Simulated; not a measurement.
Crystal: CaFe2As2.

```xyz
5
Lattice="0.0000 2.7476 5.9012 2.7440 0.0000 5.9012 2.7440 2.7476 0.0000" Properties=species:S:1:pos:R:3 pbc="T T T"
As    2.7440    2.7476    1.4607
As    2.7440    2.7476   10.3417
Fe    4.1160    4.1214    8.8518
Fe    1.3720    1.3738    2.9506
Ca    2.7440    2.7476    5.9012
```

The cell is a database's computed one.

Program: an electronic-structure code. Alike in all runs: task single point; level PBEsol; potentials or basis built-in PAW; spin collinear, ferromagnetic start; cell as given; k mesh 6 × 6 × 6; cutoff (eV) 420; smearing fermi-dirac 0.05 eV.

Q: Order these runs on this cell by their pressure, lowest first.
A. fixed moment (μB) 9.0
B. fixed moment (μB) 7.5
C. fixed moment (μB) 6.0
D. fixed moment (μB) 4.5
E. fixed moment (μB) 1.5

A: E (-11.8 GPa), D (-6.6 GPa), C (-2.9 GPa), B (1.6 GPa), A (7.1 GPa).

Caveats: the total moment is fixed, so each spin has its own Fermi level; only a ferromagnetic start was run, and an antiferromagnetic order may lie lower in energy; the PAW data sets come from PBE, with cores solved anew for the run's functional, which leaves a small shift of forces and pressure; the thresholds are loose for stress.

Timing: 5 timed runs behind this (PBEsol single point; inputs of 5 atoms) took 11 to 17 s of wall time each (median 14 s), on 2 threads of Intel Xeon Platinum 8375C (Ice Lake). Launch command: `dft run input.yaml --threads 2 --pin off --max-ram 5632MiB --backend cpu --events-out ev --progress --plain --runs-dir out`. The hosts were shared with other jobs. The program was a development build.
